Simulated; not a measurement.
# Ta2C (P-3m1): a series of runs

The runs below take Ta2C through projected density of states, single point, with RPBE+D3(BJ), PBE.

Everything below comes from runs of the program. Logs are shortened: lines on timing, memory, paths and dates and some standing lists are left out, and cuts for length are marked.

## Step 1: The structure

The structure is trigonal, space group P-3m1 (No. 164). The conventional cell has a = 3.106 Å, b = 3.106 Å, c = 4.946 Å, α = 90.00°, β = 90.00°, γ = 120.00°. Ta (site symmetry 3m) has 3 C at 2.18 Å as nearest neighbours. C (site symmetry -3m) has 6 Ta at 2.18 Å as nearest neighbours.

## Step 2: Projected density of states, RPBE+D3(BJ), non-collinear spin, ferromagnetic start

The input, input.yaml:

```yaml
crystal:
  lattice:
    - [3.1059, 0.0, 0.0]
    - [-1.55295, 2.6897883016, 0.0]
    - [0.0, 0.0, 4.9464]
  atoms:
    - { symbol: Ta, position: [0.6666666667, 0.3333333333, 0.74799], spin: 0.501, spin_axis: [0.707107, 0.707107, 0.0] }
    - { symbol: Ta, position: [0.3333333333, 0.6666666667, 0.25201], spin: 0.501, spin_axis: [0.707107, 0.707107, 0.0] }
    - { symbol: C, position: [0.0, 0.0, 0.0] }
kpoints:
  mp_grid: { grid: [8, 8, 4] }
  band_path:
    path:
      - [0.0, 0.0, 0.0]
      - [0.5, 0.0, 0.0]
      - [0.3333333333, 0.3333333333, 0.0]
      - [0.0, 0.0, 0.0]
      - [0.0, 0.0, 0.5]
      - [0.5, 0.0, 0.5]
      - [0.3333333333, 0.3333333333, 0.5]
      - [0.0, 0.0, 0.5]
    npoints: 8
scf:
  occupations: { method: fermi_dirac, width: 0.1 }
hamiltonian:
  xc: rpbe
  dispersion: d3bj
  pseudopotentials: { kind: all_electron, lapw: { basis_error: 0.0005 } }
magnetization:
  noncollinear: true
output:
  forces: true
  stress: true
  eigenvalues: true
  fatbands: true
  dos: { projected: true, de: 0.1, e_range: [-14, 10] }
  populations: true
```

Potentials or basis: all-electron LAPW, scalar-relativistic.

On the command line:

```console
dft run input.yaml --threads 2 --pin off --max-ram 5120MiB --backend cpu --events-out ev --progress --plain --runs-dir out
```

Log:

```text
Warning: RAYON_NUM_THREADS=2 ignored (pool sized by the plan → 2); use --threads N
Ta: projections on atomic orbitals take those of the free atom 1s2 2s2 2p6 3s2 3p6 3d10 4s2 4p6 4d10 4f14 5s2 5p6 5d3 6s2, of charge +0.00 (hamiltonian.pseudopotentials.projection_atoms)
C: projections on atomic orbitals take those of the free atom 1s2 2s2 2p2, of charge +0.00 (hamiltonian.pseudopotentials.projection_atoms)
LAPW: plane waves up to 9.875 Å⁻¹, error target 5.0e-4 eV per atom; small_component_spin mean_spin; C in spheres of 0.895 Å, 6 of its electrons in bands, Dirac shells []; Ta in spheres of 1.289 Å, 43 of its electrons in bands, Dirac shells [] (how accurate: hamiltonian.pseudopotentials.lapw.basis_error, Limitations)
Engine: dft, aarch64-unknown-linux-gnu
Pseudopotentials: kind: all_electron
[... 92 lines left out ...]
  k-point 0: bands = ["-371.2336", "-371.2336", "-371.2336", "-371.2336", "-371.2336", "-371.2336", "-371.2336", "-371.2336", "-371.2202", "-371.2202", "-371.2202", "-371.2202", "-241.9280", "-241.9280", "-192.7630", "-192.7630", "-192.7630", "-192.7630", "-192.7630", "-192.7630", "-192.7630", "-192.7630", "-192.7446", "-192.7446", "-192.7446", "-192.7446", "-192.7446", "-192.7446", "-192.7446", "-192.7446", "-192.7441", "-192.7441", "-192.7441", "-192.7441", "-43.8432", "-43.8432", "-43.7762", "-43.7762", "-10.8190", "-10.8190", "-10.1421", "-10.1421", "-10.1421", "-10.1421", "-10.0319", "-10.0319", "-10.0319", "-10.0319", "-9.9506", "-9.9506", "4.3617", "4.3617", "4.3673", "4.3673", "4.3860", "4.3860", "4.3860", "4.3860", "4.3868", "4.3868", "4.3986", "4.3986", "4.3986", "4.3986", "4.4068", "4.4068", "4.4068", "4.4068", "4.4128", "4.4128", "4.4166", "4.4166", "4.4188", "4.4188", "4.4275", "4.4275", "4.4275", "4.4275", "10.9822", "10.9822", "17.1942", "17.1942", "20.4234", "20.4234", "20.4234", "20.4234", "20.9350", "20.9350", "24.0327", "24.0327", "24.5586", "24.5586", "24.5586", "24.5586", "25.1800", "25.1800", "25.1800", "25.1800", "26.4319", "26.4319", "26.4319", "26.4319", "26.8992", "26.8992", "31.3631", "31.3631", "32.6777", "32.6777", "32.6777", "32.6777", "34.6171", "34.6171"]
  k-point 1: bands = ["-371.2336", "-371.2336", "-371.2336", "-371.2336", "-371.2336", "-371.2336", "-371.2336", "-371.2336", "-371.2202", "-371.2202", "-371.2202", "-371.2202", "-241.9280", "-241.9280", "-192.7630", "-192.7630", "-192.7630", "-192.7630", "-192.7630", "-192.7630", "-192.7630", "-192.7630", "-192.7446", "-192.7446", "-192.7446", "-192.7446", "-192.7446", "-192.7446", "-192.7446", "-192.7446", "-192.7441", "-192.7441", "-192.7441", "-192.7441", "-43.8334", "-43.8334", "-43.7860", "-43.7860", "-10.7000", "-10.7000", "-10.1262", "-10.1262", "-10.1262", "-10.1262", "-10.0843", "-10.0843", "-10.0480", "-10.0480", "-10.0480", "-10.0480", "4.3608", "4.3608", "4.3654", "4.3654", "4.3821", "4.3821", "4.3821", "4.3821", "4.3919", "4.3919", "4.3925", "4.3925", "4.3925", "4.3925", "4.4103", "4.4103", "4.4150", "4.4150", "4.4150", "4.4150", "4.4169", "4.4169", "4.4185", "4.4185", "4.4296", "4.4296", "4.4296", "4.4296", "11.2064", "11.2064", "16.7930", "16.7930", "20.2964", "20.2964", "20.2964", "20.2964", "21.3454", "21.3454", "23.4254", "23.4254", "24.1118", "24.1118", "24.1118", "24.1118", "25.8306", "25.8306", "25.8306", "25.8306", "27.1508", "27.1508", "27.1508", "27.1508", "27.6619", "27.6619", "30.0117", "30.0117", "31.3728", "31.3728", "31.3728", "31.3728", "35.6255", "35.6255"]
  k-point 2: bands = ["-371.2336", "-371.2336", "-371.2336", "-371.2336", "-371.2336", "-371.2336", "-371.2336", "-371.2336", "-371.2202", "-371.2202", "-371.2202", "-371.2202", "-241.9280", "-241.9280", "-192.7630", "-192.7630", "-192.7630", "-192.7630", "-192.7630", "-192.7630", "-192.7630", "-192.7630", "-192.7446", "-192.7446", "-192.7446", "-192.7446", "-192.7446", "-192.7446", "-192.7446", "-192.7446", "-192.7441", "-192.7441", "-192.7441", "-192.7441", "-43.8098", "-43.8098", "-43.8097", "-43.8097", "-10.4378", "-10.4378", "-10.3611", "-10.3611", "-10.0918", "-10.0918", "-10.0918", "-10.0918", "-10.0826", "-10.0826", "-10.0826", "-10.0826", "4.3616", "4.3616", "4.3621", "4.3621", "4.3811", "4.3811", "4.3811", "4.3811", "4.3858", "4.3858", "4.3858", "4.3858", "4.3997", "4.3997", "4.4046", "4.4046", "4.4177", "4.4177", "4.4177", "4.4177", "4.4245", "4.4245", "4.4245", "4.4245", "4.4283", "4.4283", "4.4283", "4.4283", "11.4581", "11.4581", "16.3798", "16.3798", "20.1849", "20.1849", "20.1849", "20.1849", "22.2467", "22.2467", "22.4213", "22.4213", "23.7851", "23.7851", "23.7851", "23.7851", "26.9670", "26.9670", "26.9670", "26.9670", "27.5279", "27.5279", "27.5279", "27.5279", "28.3323", "28.3323", "29.1932", "29.1932", "29.9831", "29.9831", "29.9831", "29.9831", "35.2096", "35.2096"]
  k-point 34: bands = ["-371.2336", "-371.2336", "-371.2336", "-371.2336", "-371.2336", "-371.2336", "-371.2336", "-371.2336", "-371.2202", "-371.2202", "-371.2202", "-371.2202", "-241.9280", "-241.9280", "-192.7630", "-192.7630", "-192.7630", "-192.7630", "-192.7630", "-192.7630", "-192.7630", "-192.7630", "-192.7446", "-192.7446", "-192.7446", "-192.7446", "-192.7446", "-192.7446", "-192.7446", "-192.7446", "-192.7441", "-192.7441", "-192.7441", "-192.7441", "-43.7699", "-43.7699", "-43.7699", "-43.7699", "-10.6859", "-10.6859", "-10.6742", "-10.6742", "-10.4729", "-10.4729", "-10.4456", "-10.4456", "-10.1110", "-10.1110", "-10.1084", "-10.1084", "4.3779", "4.3779", "4.3783", "4.3783", "4.3884", "4.3884", "4.3961", "4.3961", "4.3970", "4.3970", "4.3988", "4.3988", "4.4002", "4.4002", "4.4024", "4.4024", "4.4040", "4.4040", "4.4069", "4.4069", "4.4083", "4.4083", "4.4089", "4.4089", "4.4209", "4.4209", "4.4231", "4.4231", "12.8651", "12.8651", "17.9951", "17.9951", "18.6851", "18.6851", "19.8059", "19.8059", "22.5547", "22.5547", "22.6661", "22.6661", "23.0483", "23.0483", "24.7878", "24.7878", "26.4973", "26.4973", "27.1133", "27.1133", "28.6082", "28.6082", "29.4293", "29.4293", "30.8143", "30.8143", "31.4402", "31.4402", "32.3592", "32.3592", "32.7347", "32.7347", "35.7906", "35.7906"]
--- Löwdin populations: 3 sites ---
  site symbol       q [e]
     0     Ta     72.5409
     1     Ta     72.5409
     2      C      6.7368
  spilling = 0.001194 (of n_electrons = 152.000000)
```

dos.tsv:

```text
# E-E_F[eV]	g_bin_mean(E)[states/eV]	N(E)
# format = dft-dos/2
# fermi_ev = 24.037315
# fermi_mp_grid = 8 8 4
# fermi_mp_shift = 0 0 0
# levels_connected = by_index
# tetrahedron_fermi_ev = 24.132135
# g_bin_mean(E): the states in a bin one row spacing wide, centred on E, divided by that spacing. States that the method places at a single energy (under output.dos.method: tetrahedron, those of a tetrahedron whose four corners have one energy) are counted whole in the row whose bin holds that energy (on the edge of two bins, in the lower row). The sum of g_bin_mean over a run of rows, times the row spacing, is the number of states from half a spacing under the first of them to half a spacing over the last (a plain sum, not the trapezoid rule).
-14.000000	0.000000e0	7.800000e1
-13.900000	0.000000e0	7.800000e1
-13.800000	0.000000e0	7.800000e1
-13.700000	0.000000e0	7.800000e1
-13.600000	0.000000e0	7.800000e1
-13.500000	0.000000e0	7.800000e1
[... 233 lines left out ...]
9.900000	8.013415e-1	1.097826e2
10.000000	5.784772e-1	1.098499e2
```

It took 4 min on 2 threads of Arm Neoverse V1, shared host; peak memory 1.1 GiB.

Results:

- Free energy: -850213.4209 eV
- Pressure: -33.4 GPa
- Largest force: 0.218 eV/Å
- Band gap along the path: none (metal or under the smearing width)
- Net moment: 0.00 μB per cell
- Absolute moment: 0.00 μB per cell
- Loewdin charges: Ta +0.46; C -0.74 e

Forces on the atoms (eV/Å):
```
Ta   0.000  0.000 -0.218
Ta   0.000  0.000  0.218
C    0.000  0.000  0.000
```

Stress tensor (GPa, compression positive):
```
-33.68   0.00   0.00
  0.00 -33.68   0.00
  0.00   0.00 -32.81
```

Levels at the corners of the path, in eV from the Fermi level:
```
point  band 90  band 91  band 92  band 93  band 94  band 95
    Γ     0.00     0.52     0.52     0.52     0.52     1.14
    M    -1.83    -0.30    -0.30     3.30     3.30     3.45
    K    -1.80    -1.80    -1.80     2.57     2.57     2.57
    Γ     0.00     0.52     0.52     0.52     0.52     1.14
    A    -1.62    -0.25    -0.25    -0.25    -0.25     2.93
    L    -1.22    -1.03    -1.03     1.54     1.54     1.57
    H    -1.16    -1.16    -1.16     1.28     1.28     2.38
    A    -1.62    -0.25    -0.25    -0.25    -0.25     2.93
```

States per cell in windows of 1 eV (zero at the Fermi level; states under -8 eV left out):
| from (eV) | total | Ta1 5d | Ta2 5d | C3 2p | Ta1 6s | Ta2 6s | C3 2s |
| --- | --- | --- | --- | --- | --- | --- | --- |
| -8.0 | 0.06 | 0.01 | 0.01 | 0.02 | 0.01 | 0.01 | 0.00 |
| -7.0 | 1.70 | 0.32 | 0.32 | 0.71 | 0.14 | 0.14 | 0.01 |
| -6.0 | 0.78 | 0.16 | 0.16 | 0.35 | 0.04 | 0.04 | 0.01 |
| -5.0 | 2.66 | 0.57 | 0.57 | 1.35 | 0.05 | 0.05 | 0.01 |
| -4.0 | 1.06 | 0.30 | 0.30 | 0.43 | 0.01 | 0.01 | 0.00 |
| -3.0 | 1.93 | 0.72 | 0.72 | 0.12 | 0.13 | 0.13 | 0.04 |
| -2.0 | 2.32 | 0.93 | 0.93 | 0.17 | 0.08 | 0.08 | 0.02 |
| -1.0 | 1.48 | 0.59 | 0.59 | 0.10 | 0.05 | 0.05 | 0.04 |
| 0.0 | 0.98 | 0.45 | 0.45 | 0.05 | 0.00 | 0.00 | 0.00 |
| 1.0 | 1.58 | 0.69 | 0.69 | 0.14 | 0.01 | 0.01 | 0.00 |
| 2.0 | 2.19 | 0.93 | 0.93 | 0.22 | 0.02 | 0.02 | 0.01 |
| 3.0 | 2.57 | 1.09 | 1.09 | 0.26 | 0.02 | 0.02 | 0.02 |
| 4.0 | 2.36 | 0.98 | 0.98 | 0.24 | 0.04 | 0.04 | 0.02 |
| 5.0 | 2.05 | 0.69 | 0.69 | 0.28 | 0.06 | 0.06 | 0.14 |
| 6.0 | 1.33 | 0.36 | 0.36 | 0.26 | 0.06 | 0.06 | 0.13 |
| 7.0 | 1.83 | 0.38 | 0.38 | 0.32 | 0.17 | 0.17 | 0.17 |

Moments on the atoms (μB; x, y, z):
```
Ta  0.00 0.00 0.00
Ta  0.00 0.00 0.00
C   0.00 0.00 0.00
```

Caveat: the pressure on the cell as given is tens of GPa; the k mesh is thin for a metal, which can move the energy by tens of meV per atom; spin-orbit coupling is left out, which moves the levels of the heavy elements; pairwise dispersion overbinds metals, which lowers pressure and volume; the starting moments weren't kept.

## Step 3: Single point, PBE, 12.95 Å³/atom (volume scaled by 0.94)

The input, input.yaml:

```yaml
crystal:
  lattice:
    - [3.0424964951, 0.0, 0.0]
    - [-1.5212482475, 2.6348792556, 0.0]
    - [0.0, 0.0, 4.8454247282]
  atoms:
    - { symbol: Ta, position: [0.6666666667, 0.3333333333, 0.74799] }
    - { symbol: Ta, position: [0.3333333333, 0.6666666667, 0.25201] }
    - { symbol: C, position: [0.0, 0.0, 0.0] }
kpoints:
  mp_grid: { grid: [10, 10, 6] }
scf:
  occupations: { method: fermi_dirac, width: 0.05 }
hamiltonian:
  xc: pbe
  pseudopotentials: { kind: all_electron, lapw: { basis_error: 0.001 } }
output:
  forces: true
  stress: true
  eigenvalues: true
```

Potentials or basis: all-electron LAPW, scalar-relativistic.

On the command line:

```console
dft run input.yaml --threads 2 --pin off --max-ram 5120MiB --backend cpu --events-out ev --progress --plain --runs-dir out
```

Wall time 59 s (2 threads of Arm Neoverse N1, shared host); peak memory 0.65 GiB.

It converged, with:

```
Free energy            : -850176.6988 eV
Pressure               : 24.2 GPa
Largest force          : 0.789 eV/Å
Band gap on the k mesh : none (metal or under the smearing width)
```

## Step 4: Single point, PBE, 13.22 Å³/atom (volume scaled by 0.96)

input.yaml: that of step 3 with these lines changed.

```diff
@@ -2,5 +2,5 @@
   lattice:
-    - [3.0424964951, 0.0, 0.0]
-    - [-1.5212482475, 2.6348792556, 0.0]
-    - [0.0, 0.0, 4.8454247282]
+    - [3.0639232327, 0.0, 0.0]
+    - [-1.5319616163, 2.6534353547, 0.0]
+    - [0.0, 0.0, 4.8795485618]
   atoms:
```

On the command line:

```console
dft run input.yaml --threads 2 --pin off --max-ram 5120MiB --backend cpu --events-out ev --progress --plain --runs-dir out
```

It took 60 s on 2 threads of Arm Neoverse N1, shared host; peak memory 0.64 GiB.

The run converged. Its results:

- Free energy: -850176.8042 eV
- Pressure: 16.8 GPa
- Largest force: 0.576 eV/Å
- Band gap on the k mesh: none (metal or under the smearing width)

## Step 5: Single point, PBE, 13.50 Å³/atom (volume scaled by 0.98)

input.yaml: that of step 4 with these lines changed.

```diff
@@ -2,5 +2,5 @@
   lattice:
-    - [3.0639232327, 0.0, 0.0]
-    - [-1.5319616163, 2.6534353547, 0.0]
-    - [0.0, 0.0, 4.8795485618]
+    - [3.0850544055, 0.0, 0.0]
+    - [-1.5425272027, 2.6717354872, 0.0]
+    - [0.0, 0.0, 4.9132016843]
   atoms:
```

On the command line:

```console
dft run input.yaml --threads 2 --pin off --max-ram 5120MiB --backend cpu --events-out ev --progress --plain --runs-dir out
```

Wall time 60 s (2 threads of Arm Neoverse N1, shared host); peak memory 0.64 GiB.

Results (log left out):

- Free energy: -850176.8732 eV
- Pressure: 10.1 GPa
- Largest force: 0.380 eV/Å
- Band gap on the k mesh: none (metal or under the smearing width)

## Step 6: Single point, PBE, 13.77 Å³/atom

input.yaml: that of step 5 with these lines changed.

```diff
@@ -2,5 +2,5 @@
   lattice:
-    - [3.0850544055, 0.0, 0.0]
-    - [-1.5425272027, 2.6717354872, 0.0]
-    - [0.0, 0.0, 4.9132016843]
+    - [3.1059, 0.0, 0.0]
+    - [-1.55295, 2.6897883016, 0.0]
+    - [0.0, 0.0, 4.9464]
   atoms:
```

Potentials or basis: all-electron LAPW, scalar-relativistic.

On the command line:

```console
dft run input.yaml --threads 2 --pin off --max-ram 5120MiB --backend cpu --events-out ev --progress --plain --runs-dir out
```

It took 59 s on 2 threads of Arm Neoverse N1, shared host; peak memory 0.64 GiB.

The run converged. Its results:

- Free energy: -850176.9092 eV
- Pressure: 4.0 GPa
- Largest force: 0.198 eV/Å
- Band gap on the k mesh: none (metal or under the smearing width)

## Step 7: Single point, PBE, 14.05 Å³/atom (volume scaled by 1.02)

input.yaml: that of step 6 with these lines changed.

```diff
@@ -2,5 +2,5 @@
   lattice:
-    - [3.1059, 0.0, 0.0]
-    - [-1.55295, 2.6897883016, 0.0]
-    - [0.0, 0.0, 4.9464]
+    - [3.1264694736, 0.0, 0.0]
+    - [-1.5632347368, 2.7076019883, 0.0]
+    - [0.0, 0.0, 4.9791585706]
   atoms:
```

On the command line:

```console
dft run input.yaml --threads 2 --pin off --max-ram 5120MiB --backend cpu --events-out ev --progress --plain --runs-dir out
```

Wall time 59 s (2 threads of Arm Neoverse N1, shared host); peak memory 0.64 GiB.

Results (log left out):

```
Free energy            : -850176.9155 eV
Pressure               : -1.5 GPa
Largest force          : 0.031 eV/Å
Band gap on the k mesh : none (metal or under the smearing width)
```

## Step 8: Single point, PBE, 14.33 Å³/atom (volume scaled by 1.04)

input.yaml: that of step 7 with these lines changed.

```diff
@@ -2,5 +2,5 @@
   lattice:
-    - [3.1264694736, 0.0, 0.0]
-    - [-1.5632347368, 2.7076019883, 0.0]
-    - [0.0, 0.0, 4.9791585706]
+    - [3.1467717923, 0.0, 0.0]
+    - [-1.5733858962, 2.7251843121, 0.0]
+    - [0.0, 0.0, 5.0114916751]
   atoms:
```

On the command line:

```console
dft run input.yaml --threads 2 --pin off --max-ram 5120MiB --backend cpu --events-out ev --progress --plain --runs-dir out
```

It took 59 s on 2 threads of Arm Neoverse N1, shared host; peak memory 0.64 GiB.

The run converged. Its results:

```yaml
Free_energy: -850176.8950 eV
Pressure: -6.4 GPa
Largest_force: 0.124 eV/Å
Band_gap_on_the_k_mesh: none (metal or under the smearing width)
```

## Step 9: Single point, PBE, 14.60 Å³/atom (volume scaled by 1.06)

input.yaml: that of step 8 with these lines changed.

```diff
@@ -2,5 +2,5 @@
   lattice:
-    - [3.1467717923, 0.0, 0.0]
-    - [-1.5733858962, 2.7251843121, 0.0]
-    - [0.0, 0.0, 5.0114916751]
+    - [3.1668154652, 0.0, 0.0]
+    - [-1.5834077326, 2.7425426419, 0.0]
+    - [0.0, 0.0, 5.0434128648]
   atoms:
```

Potentials or basis: all-electron LAPW, scalar-relativistic.

On the command line:

```console
dft run input.yaml --threads 2 --pin off --max-ram 5120MiB --backend cpu --events-out ev --progress --plain --runs-dir out
```

It took 58 s on 2 threads of Arm Neoverse N1, shared host; peak memory 0.64 GiB.

The run converged. Its results:

- Free energy: -850176.8501 eV
- Pressure: -10.9 GPa
- Largest force: 0.267 eV/Å
- Band gap on the k mesh: none (metal or under the smearing width)

## Step 10: For comparison

An earlier run on the cell as given: functional PBE; potentials or basis all-electron LAPW, scalar-relativistic; cutoff 343 eV (chosen from the basis error); basis error allowed 0.001 eV/atom; k mesh 10 × 10 × 6; occupations fermi-dirac, width 0.05 eV; no spin polarisation.

* Pressure: 4.0 GPa
* Largest force: 0.198 eV/Å
* Band gap on the k mesh: none (metal or under the smearing width)
* Loewdin charges: Ta +0.45; C -0.73 e
